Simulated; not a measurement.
Input and command of a calculation (plane waves; scalar-relativistic PAW potentials unless the input names others):

```yaml
crystal:
  lattice:
    - [2.64709864, 0.0, 0.0]
    - [-1.32354932, 4.91382099, 0.0]
    - [0.0, 0.0, 18.27279663]
  atoms:
    - { symbol: Zn, position: [0.5341460604, 0.0682921208, 0.2873123423] }
    - { symbol: S, position: [0.1196649916, 0.2393299832, 0.3103321756] }
    - { symbol: S, position: [0.3878026662, 0.7756053324, 0.3288267545] }
    - { symbol: Zn, position: [0.8748344333, 0.7496688665, 0.3797852369] }
    - { symbol: Zn, position: [0.1429721078, 0.2859442157, 0.3982798159] }
    - { symbol: S, position: [0.7284910391, 0.4569820781, 0.4212996492] }
    - { symbol: S, position: [0.9966287136, 0.9932574273, 0.4397942281] }
    - { symbol: Zn, position: [0.4836604807, 0.9673209614, 0.4907527105] }
    - { symbol: Zn, position: [0.7517981553, 0.5035963106, 0.5092472895] }
    - { symbol: S, position: [0.3373170865, 0.674634173, 0.5322671228] }
    - { symbol: S, position: [0.6054547611, 0.2109095222, 0.5507617017] }
    - { symbol: Zn, position: [0.0924865282, 0.1849730563, 0.6017201841] }
    - { symbol: Zn, position: [0.3606242027, 0.7212484055, 0.6202147631] }
    - { symbol: S, position: [0.946143134, 0.8922862679, 0.6432345964] }
    - { symbol: S, position: [0.2142808085, 0.4285616171, 0.6617291753] }
    - { symbol: Zn, position: [0.7013125756, 0.4026251512, 0.7126876577] }
basis:
  ecutwfc: 420
kpoints:
  mp_grid: { grid: [7, 4, 1] }
hamiltonian:
  xc: pbe
scf:
  occupations: { method: gaussian, width: 0.05 }
  max_iter: 50
output:
  forces: true
  eigenvalues: true
  stress: true
efield:
  axis: 3
  dipole_correction: true
  ramp_width: 0.04
```

```bash
dft run input.yaml --threads 2 --pin off --max-ram 5120MiB --backend cpu --events-out ev --progress --plain --runs-dir out
```

Abridged log:
```
Warning: crystal.symmetry: narrowed to the stabiliser of the k-point mesh — unitary ops 2 → 1; excluded 1 operation that carries a point of the 7×4×1 mesh (shift [0, 0, 0]) off the mesh (the run samples exactly the mesh kpoints.mp_grid names, as under crystal.symmetry.detect: false, and its converged state has the mesh's symmetry, not the crystal's; ε∞, the Born charges and the force constants of a linear response (`dielectric:` by the response, `phonons.method: dfpt`) are averaged over those of the crystal's operations that the state keeps within a tolerance, where `mesh_tensors`, `unaveraged ...
Basis set: ecut = 420 eV, 4697 PW (Γ), exchange–correlation on 36×72×250 points (8 copies of the dense FFT grid, shifted against one another)
Bands: 88, of which v1, the nominal top of the filled ones, is band 72 counted from 1 (71 counted from 0)
Symmetry: 1 space group operations
k-points: 15 of 28 (time reversal used)
SCF iter   1: F=—  HF=-33586.310250 eV  |F-HF|=—  |Δ(HF+E_count)|=         —  Δρ=3.12e-2  dr2=2.15e1  ethr=1.77e-3  p=0.029 e·Å  D=2.22e-2 V/Å  ΔV_dip=-0.41 eV  dr2_dipole=1.22e-3  V_vac-E_F(+/−)=0.74/1.14 eV  ⟨swp⟩=12.2  Hψ=9831  notcnv=0  defer=81
efield: sawtooth ramp at fractional position 0.9800 (placed from the atoms, in the widest stretch of the axis that holds none; the zero of the levels goes with the place), width 0.0400; the density the first Hamiltonian is built on has a dipole p = 0.029 e·Å; the dipole correction subtracts the counter field D = 2.22e-2 V/Å, which shifts the + side's vacuum level by -0.41 eV against the − side's; the planar-averaged density in the ramp window peaks in size at 6.6e-4 e/Å³
SCF iter   2: F=—  HF=-33584.853681 eV  |F-HF|=—  |Δ(HF+E_count)|=    1.46e0  Δρ=2.34e-2  dr2=3.54e0  ethr=1.77e-3  p=-0.002 e·Å  D=-1.53e-3 V/Å  ΔV_dip=0.03 eV  dr2_dipole=1.26e0  V_vac-E_F(+/−)=1.44/1.35 eV  ⟨swp⟩=6.3  Hψ=3894  notcnv=0  defer=145
SCF iter   3: F=—  HF=-33584.478964 eV  |F-HF|=—  |Δ(HF+E_count)|=   3.75e-1  Δρ=1.44e-2  dr2=1.95e0  ethr=1.77e-3  p=0.001 e·Å  D=5.60e-4 V/Å  ΔV_dip=-0.01 eV  dr2_dipole=1.34e-1  V_vac-E_F(+/−)=1.77/1.76 eV  ⟨swp⟩=4.5  Hψ=2954  notcnv=0  defer=143
SCF iter   4: F=—  HF=-33584.247660 eV  |F-HF|=—  |Δ(HF+E_count)|=   2.31e-1  Δρ=8.15e-3  dr2=1.07e0  ethr=1.36e-3  p=-0.016 e·Å  D=-1.19e-2 V/Å  ΔV_dip=0.22 eV  dr2_dipole=1.42e-1  V_vac-E_F(+/−)=2.07/1.84 eV  ⟨swp⟩=3.8  Hψ=2830  notcnv=0  defer=137
SCF iter   5: F=—  HF=-33584.153532 eV  |F-HF|=—  |Δ(HF+E_count)|=   9.41e-2  Δρ=4.22e-3  dr2=1.84e-1  ethr=7.43e-4  p=-0.033 e·Å  D=-2.51e-2 V/Å  ΔV_dip=0.46 eV  dr2_dipole=1.82e-2  V_vac-E_F(+/−)=2.52/2.05 eV  ⟨swp⟩=3.9  Hψ=2056  notcnv=0  defer=137
SCF iter   6: F=—  HF=-33584.127698 eV  |F-HF|=—  |Δ(HF+E_count)|=   2.58e-2  Δρ=2.50e-3  dr2=4.67e-2  ethr=1.28e-4  p=-0.041 e·Å  D=-3.14e-2 V/Å  ΔV_dip=0.57 eV  dr2_dipole=2.29e-2  V_vac-E_F(+/−)=2.92/2.35 eV  ⟨swp⟩=3.8  Hψ=2357  notcnv=0  defer=140
SCF iter   7: F=—  HF=-33584.125739 eV  |F-HF|=—  |Δ(HF+E_count)|=   1.96e-3  Δρ=1.61e-3  dr2=8.13e-3  ethr=3.25e-5  p=-0.047 e·Å  D=-3.58e-2 V/Å  ΔV_dip=0.65 eV  dr2_dipole=1.08e-3  V_vac-E_F(+/−)=3.24/2.59 eV  ⟨swp⟩=3.5  Hψ=2839  notcnv=0  defer=141
SCF iter   8: F=—  HF=-33584.124722 eV  |F-HF|=—  |Δ(HF+E_count)|=   1.02e-3  Δρ=9.19e-4  dr2=4.01e-3  ethr=5.64e-6  p=-0.051 e·Å  D=-3.91e-2 V/Å  ΔV_dip=0.71 eV  dr2_dipole=3.71e-3  V_vac-E_F(+/−)=3.35/2.64 eV  ⟨swp⟩=3.4  Hψ=2958  notcnv=0  defer=141
SCF iter   9: F=—  HF=-33584.124489 eV  |F-HF|=—  |Δ(HF+E_count)|=   2.34e-4  Δρ=4.90e-4  dr2=1.11e-3  ethr=2.78e-6  p=-0.057 e·Å  D=-4.30e-2 V/Å  ΔV_dip=0.79 eV  dr2_dipole=1.11e-3  V_vac-E_F(+/−)=3.41/2.62 eV  ⟨swp⟩=2.1  Hψ=1758  notcnv=0  defer=141
SCF iter  10: F=—  HF=-33584.124399 eV  |F-HF|=—  |Δ(HF+E_count)|=   8.97e-5  Δρ=1.44e-4  dr2=8.30e-5  ethr=7.72e-7  p=-0.062 e·Å  D=-4.69e-2 V/Å  ΔV_dip=0.86 eV  dr2_dipole=5.59e-5  V_vac-E_F(+/−)=3.46/2.61 eV  ⟨swp⟩=3.1  Hψ=2804  notcnv=0  defer=141
SCF iter  11: F=—  HF=-33584.124533 eV  |F-HF|=—  |Δ(HF+E_count)|=   1.34e-4  Δρ=7.97e-5  dr2=2.64e-5  ethr=5.77e-8  p=-0.064 e·Å  D=-4.88e-2 V/Å  ΔV_dip=0.89 eV  dr2_dipole=1.90e-7  V_vac-E_F(+/−)=3.48/2.59 eV  ⟨swp⟩=3.1  Hψ=3102  notcnv=0  defer=141
SCF iter  12: F=—  HF=-33584.124532 eV  |F-HF|=—  |Δ(HF+E_count)|=   1.75e-6  Δρ=3.40e-5  dr2=1.17e-5  ethr=1.83e-8  p=-0.065 e·Å  D=-4.95e-2 V/Å  ΔV_dip=0.90 eV  dr2_dipole=1.19e-7  V_vac-E_F(+/−)=3.49/2.59 eV  ⟨swp⟩=2.7  Hψ=2513  notcnv=0  defer=141
SCF iter  13: F=—  HF=-33584.124532 eV  |F-HF|=—  |Δ(HF+E_count)|=   3.28e-7  Δρ=3.01e-5  dr2=6.44e-6  ethr=8.11e-9  p=-0.066 e·Å  D=-5.01e-2 V/Å  ΔV_dip=0.92 eV  dr2_dipole=1.35e-6  V_vac-E_F(+/−)=3.50/2.58 eV  ⟨swp⟩=2.7  Hψ=2390  notcnv=0  defer=141
SCF iter  14: F=—  HF=-33584.124531 eV  |F-HF|=—  |Δ(HF+E_count)|=   5.27e-7  Δρ=9.61e-6  dr2=5.87e-7  ethr=4.47e-9  p=-0.066 e·Å  D=-5.04e-2 V/Å  ΔV_dip=0.92 eV  dr2_dipole=2.11e-7  V_vac-E_F(+/−)=3.50/2.58 eV  ⟨swp⟩=2.5  Hψ=2011  notcnv=0  defer=141
SCF iter  15: F=—  HF=-33584.124531 eV  |F-HF|=—  |Δ(HF+E_count)|=   4.73e-8  Δρ=4.63e-6  dr2=1.35e-7  ethr=4.07e-10  p=-0.066 e·Å  D=-5.04e-2 V/Å  ΔV_dip=0.92 eV  dr2_dipole=6.29e-8  V_vac-E_F(+/−)=3.50/2.58 eV  ⟨swp⟩=2.7  Hψ=2412  notcnv=0  defer=141
SCF iter  16: F=-33584.124531 eV  HF=-33584.124531 eV  |F-HF|=8.28e-8  |Δ(HF+E_count)|=   2.01e-8  Δρ=2.72e-6  dr2=6.09e-8  ethr=6.94e-11  p=-0.066 e·Å  D=-5.04e-2 V/Å  ΔV_dip=0.92 eV  dr2_dipole=2.90e-8  V_vac-E_F(+/−)=3.50/2.58 eV  ⟨swp⟩=22.0  Hψ=11268  notcnv=0
WARN: efield: at this solve's end the planar-averaged density reaches 1.26e-4 e/Å³ inside the ramp window [0.9253, 0.0747] (bound 1e-5 e/Å³); the window's nearer edge stands 3.88 Å from this solve's nearest atom along the axis. Its work functions, free energy, forces, stress, dipole, levels and responses can be off, and this figure does not tell by how much. The cell may have no vacuum along `efield.axis`. A short vacuum, a low `basis.ecutwfc` or `basis.ecutrho_ratio` and negative occupations (`scf.occupations.method`) can put density there. See the manual's quickstart, § The vacuum guard
SCF 1 converged in 16 iterations: F = -33584.124531 eV  dr2 = 6.09e-8
SCF converged after 16 iterations
Free energy (F): -33584.124531 eV
Harris-Foulkes:  -33584.124531 eV  (|F-HF|=8.28e-8)
Internal energy: -33584.117053 eV  (E = F + TS)
E sigma→0 (E₀):  -33584.120792 eV
Entropy (-TS):   -0.007478 eV (-0.467 meV/atom)
Fermi energy:    11.961087 eV
Dipole field:    D = -0.050231 V/Å  (p = -0.065979 e·Å, saw-weighted, corrected)
Work function:   Φ+ = 3.4987 eV (in doubt: plateau slope 1.6e-2 eV/Å)   Φ− = 2.5822 eV
Levels:          The Fermi level and band energies are counted from a zero that moves with the ramp; work functions are not
Vacuum region:   at the solve's end the planar-averaged density reaches 1.26e-4 e/Å³ inside the ramp window [0.9253, 0.0747] (bound 1e-5 e/Å³)
--- Forces (eV/Å), atoms counted from 1 ---
  atom   1  Zn     0.00938653    -3.68068741   -26.34087346
  atom   2  S      0.00047771    24.05632953   -18.11048391
  atom   3  S     -0.00088334   -17.35272826   -22.56335508
  atom   4  Zn     0.00138018    -2.40856508    -1.38278665
  atom   5  Zn     0.00652286    -1.00418990    -0.49644719
  atom   6  S     -0.01179673     1.39422181    -1.25906079
  atom   7  S     -0.02016985     1.41601419    -1.09617480
  atom   8  Zn     0.01474110    -1.45152289     0.98635590
  atom   9  Zn     0.01093290    -1.46381606     0.65164364
  atom  10  S     -0.01956752     1.03426099    -0.34647595
  atom  11  S     -0.01647918     1.79918322    -0.28962709
  atom  12  Zn     0.00992741    -1.54405771     2.06396794
  atom  13  Zn    -0.00080826    -1.27923509     2.55294778
  atom  14  S     -0.00251509     4.63940046    28.92916548
  atom  15  S      0.01717540     0.43237475     5.22213788
  atom  16  Zn     0.00167886    -4.58696481    31.47921213
--- Stress (GPa, compression-positive) ---
      372.327631      -0.093751       0.019410
       -0.093751     343.217934     -12.813288
        0.019410     -12.813287     313.511960
  P = ⅓ Tr σ = 343.0192 GPa (3430.192 kbar)
```

Problem. The run was meant for a cell not far from equilibrium. What should be changed?

Solution. The fault is a lattice far too small (lattice vectors times 0.700). Setting it back cures it. The run converged all the same, with an energy at zero smearing 12.1 eV/atom above the reference's, pressure 343.02 GPa (averaged over a cell that holds vacuum), largest force 31.812 eV/Å, no gap on the mesh, so convergence alone doesn't show that an input is right. A reference run of the cell with lattice vectors 3.7816 0.0000 0.0000; -1.8908 7.0197 0.0000; 0.0000 0.0000 26.1040 Å and the atoms in their places converged with pressure 0.86 GPa (averaged over a cell that holds vacuum), largest force 1.631 eV/Å, no gap on the mesh.

It took 11 s on 2 threads of AMD EPYC 9R45 96-Core Processor (Zen 5), with other jobs on the host, peak memory 0.72 GiB.